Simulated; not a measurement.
Bulk crystal (GeSe) after relaxation:

```cif
data_structure
_symmetry_space_group_name_H-M 'P 1'
_symmetry_Int_Tables_number 1
_cell_length_a 10.7115
_cell_length_b 3.8544
_cell_length_c 4.2673
_cell_angle_alpha 90.000
_cell_angle_beta 90.000
_cell_angle_gamma 90.000
_cell_volume 176.18
loop_
_atom_site_label
_atom_site_type_symbol
_atom_site_fract_x
_atom_site_fract_y
_atom_site_fract_z
_atom_site_occupancy
Ge1 Ge 0.38073 0.75000 0.60693 1
Ge2 Ge 0.11927 0.25000 0.10693 1
Ge3 Ge 0.88073 0.75000 0.89307 1
Ge4 Ge 0.61927 0.25000 0.39307 1
Se1 Se 0.14422 0.75000 0.50620 1
Se2 Se 0.35578 0.25000 0.00620 1
Se3 Se 0.64422 0.75000 0.99380 1
Se4 Se 0.85578 0.25000 0.49380 1
```

Miller indices refer to the conventional cell of Pnma (No. 62), a = 10.711 Å, b = 3.854 Å, c = 4.267 Å, α = 90.00°, β = 90.00°, γ = 90.00°. The bulk's gap is 0.38 eV.

Theory: DFT PBEsol, scalar-relativistic, plane waves, PAW. Cutoff 420 eV, Gaussian smearing of 0.05 eV, no spin polarisation. A dipole correction acts along the normal.

A relaxed slab with low-index faces, about a nanometre thick, has these properties:

For this slab, the surface energy (mean of both faces) is 0.17 J/m². The gap of the slab on the mesh is 0.74 eV.

(1) Which low-index plane was cut, and which atoms end it?

An odd mesh misses points on the zone edge, so a gap read on it can be too wide. Gaps are read on the k points sampled, so a band crossing between them can be missed.

Results:

(1) The (100) plane, with Ge in the top plane and Ge in the bottom one as cut, before relaxation. The planes from bottom to top: Ge, Se, Se, Ge, Ge, Se, Se, Ge, Ge, Se, Se, Ge.

Cost: 4 runs of about 13 core-minutes in all, on Intel Xeon 6975P-C (Granite Rapids) (shared hosts).